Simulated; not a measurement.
Set up this calculation, as the native input.

```
Task                : single point
Functional          : PBE
Potentials or basis : built-in PAW
Cutoff              : 420 eV (not typed: the program's choice for these potentials)
k mesh              : 7 × 7 × 7
Occupations         : fermi-dirac, width 0.05 eV
Spin                : no spin polarisation
```

Crystal: SnPd3 (Atokite).

```xyz
4
Lattice="3.9670 0.0000 0.0000 0.0000 3.9670 0.0000 0.0000 0.0000 3.9670" Properties=species:S:1:pos:R:3 pbc="T T T"
Sn   -0.0503    0.0297    0.0304
Pd    1.9890    0.0026    2.0150
Pd   -0.0267    1.9528    1.9983
Pd    1.9722    2.0225    0.0272
```

The cell isn't the ideal one: atoms moved at random, drawn with an rms of 0.05 Å.

These files were run (other wordings do the same):

input.yaml

```yaml
crystal:
  lattice:
    - [3.967, 0.0, 0.0]
    - [0.0, 3.967, 0.0]
    - [0.0, 0.0, 3.967]
  atoms:
    - { symbol: Sn, position: [-0.012682, 0.007488, 0.007653] }
    - { symbol: Pd, position: [0.50139, 0.000643, 0.507949] }
    - { symbol: Pd, position: [-0.006733, 0.492262, 0.503727] }
    - { symbol: Pd, position: [0.497145, 0.509841, 0.006849] }
hamiltonian:
  xc: pbe
  pseudopotentials: { kind: paw }
kpoints:
  mp_grid: { grid: [7, 7, 7] }
scf:
  occupations: { method: fermi_dirac, width: 0.05 }
output:
  forces: true
  stress: true
  eigenvalues: true
```

Potentials or basis: built-in PAW.

Run with:

```console
$ dft run input.yaml --threads 2 --pin off --max-ram 5120MiB --backend cpu --events-out ev --progress --plain --runs-dir out
```

Results of the run:

```
Pressure               : 9.6 GPa
Largest force          : 0.457 eV/Å
Band gap on the k mesh : none (metal or under the smearing width)
```

Wall time 12 s on 2 threads of Intel(R) Xeon(R) CPU @ 2.60GHz (Ice Lake) (shared host), peak memory 0.62 GiB.
